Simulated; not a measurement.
# Te on an O site in ZnO, calculated

Computed with a plane-wave PAW code (scalar-relativistic, PAW set soft_2): PBEsol, no spin polarisation, 420 eV cutoff, k-mesh 2×2×2 shifted by half a step.

The relaxed host crystal (Kohn–Sham gap 0.70 eV):

```yaml
crystal:
  lattice:
    - [3.23052, 0.00000, 0.00000]
    - [-1.61526, 2.79771, 0.00000]
    - [0.00000, 0.00000, 5.21394]
  atoms:
    - { symbol: Zn, position: [0.66667, 0.33333, 0.50064] }
    - { symbol: Zn, position: [0.33333, 0.66667, 0.00064] }
    - { symbol: O, position: [0.66667, 0.33333, 0.87967] }
    - { symbol: O, position: [0.33333, 0.66667, 0.37967] }
```

Supercell of 36 atoms, rows of the matrix [[1,-1,-1],[-2,-1,-1],[1,2,-1]] times the cell vectors; Te on an O site at (0.667, 0.333, 0.880) in fractions of the cell above. Atoms are relaxed at the host's cell.

Distances from the Te atom (Å), by shell of the perfect crystal:

```csv
shell,perfect crystal,"relaxed, charge 0"
4 Zn,1.97,2.43
12 O,3.22 (3.21 to 3.23),3.33 (3.27 to 3.42)
1 Zn,3.24,3.25
```

```csv
charge,gap of the cell on the mesh (eV),carriers
0,1.43,none in the bands
```

On this mesh the host's own supercell has a gap of 1.98 eV.

Formation energy of the neutral defect: 4.94 eV, taking atoms from and to the elements' standard states (no corrections for gases), so it belongs to those chemical potentials alone.

Caveats: semilocal functionals make gaps too small, which shifts levels too; small supercell, so energies and levels can be off by tenths of an eV; the atoms kept the symmetry of the start, so a distorted state could lie lower.

Time and hardware: 4 of the runs behind this (inputs of 4 to 36 atoms) needed 1.7 to 45 s of wall time each, on 8 threads of Arm Neoverse V1. For example: PBEsol cell relaxation (4 atoms), 4.1 s; PBEsol single point (36 atoms), 5 s; PBEsol relaxation (36 atoms), 45 s. Launch command: `dft run input.yaml --threads 8 --pin off --max-ram 16384MiB --backend cpu --events-out ev --progress --plain --runs-dir out`. This isn't a like-for-like benchmark. The machines were shared with other jobs. The program was a development build.
